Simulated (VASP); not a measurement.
The system is SiB6.

```
CELL_PARAMETERS angstrom
4.13000 0.00000 0.00000
0.00000 4.13000 0.00000
0.00000 0.00000 4.13000
ATOMIC_POSITIONS crystal
Si 0.00000 0.00000 0.00000
B 0.50000 0.50000 0.79000
B 0.50000 0.50000 0.21000
B 0.50000 0.79000 0.50000
B 0.79000 0.50000 0.50000
B 0.50000 0.21000 0.50000
B 0.21000 0.50000 0.50000
```

```yaml
Program: VASP 6.6.1
Task: single point
Functional: PBE
Potentials_or_basis: VASP PAW PBE potentials, release 64 (Si, B)
Cutoff: 520 eV
k_mesh: 7 × 7 × 7
Occupations: fermi-dirac, width 0.05 eV
Spin: no spin polarisation
```

On this cell: pressure 4.1 GPa; largest force 2.708 eV/Å; band gap on the k mesh 0.50 eV, indirect (least direct gap 1.51 eV).

The same run follows on a disturbed copy (atoms moved at random, drawn with an rms of 0.05 Å):

```
Si B
1.0
     4.13000    0.00000    0.00000
     0.00000    4.13000    0.00000
     0.00000    0.00000    4.13000
Si B
1 6
Direct
  0.99267 0.99778 0.99561
  0.49328 0.49301 0.78649
  0.50197 0.50369 0.20470
  0.50470 0.77719 0.49297
  0.78747 0.50343 0.49185
  0.49732 0.20994 0.49804
  0.20735 0.50418 0.50028
```

Question: What changes?

Answer: The energy moves by +32.4 meV/atom; pressure 5.4 GPa; largest force 4.915 eV/Å; band gap on the k mesh 0.49 eV, indirect (least direct gap 1.37 eV).

Forces on the atoms (eV/Å):
```
Si  -0.106  0.007 -0.010
B    0.527  0.336  2.731
B   -0.537 -0.837 -2.775
B   -0.560  4.855  0.523
B    3.192 -0.700  0.508
B    0.163 -3.324 -0.436
B   -2.679 -0.336 -0.541
```

Stress tensor (GPa, compression positive):
```
 4.89 -1.04  2.03
-1.04  6.90  1.99
 2.03  1.99  4.53
```

Caveats: an odd mesh through Γ misses points on the zone boundary, where band edges often lie; forces of over 1 eV/Å show positions far from the minimum, so gaps and moduli don't describe the material at rest (some runs).

Of two timed runs behind this (PBE single point; inputs of 7 atoms), the shorter needed 14 s of wall time and the longer 80 s, on one MPI rank of Intel Xeon 6975P-C (Granite Rapids). Launch command: `mpirun -np 1 vasp_std > vasp.out`. The hosts were shared, so the times are rough.
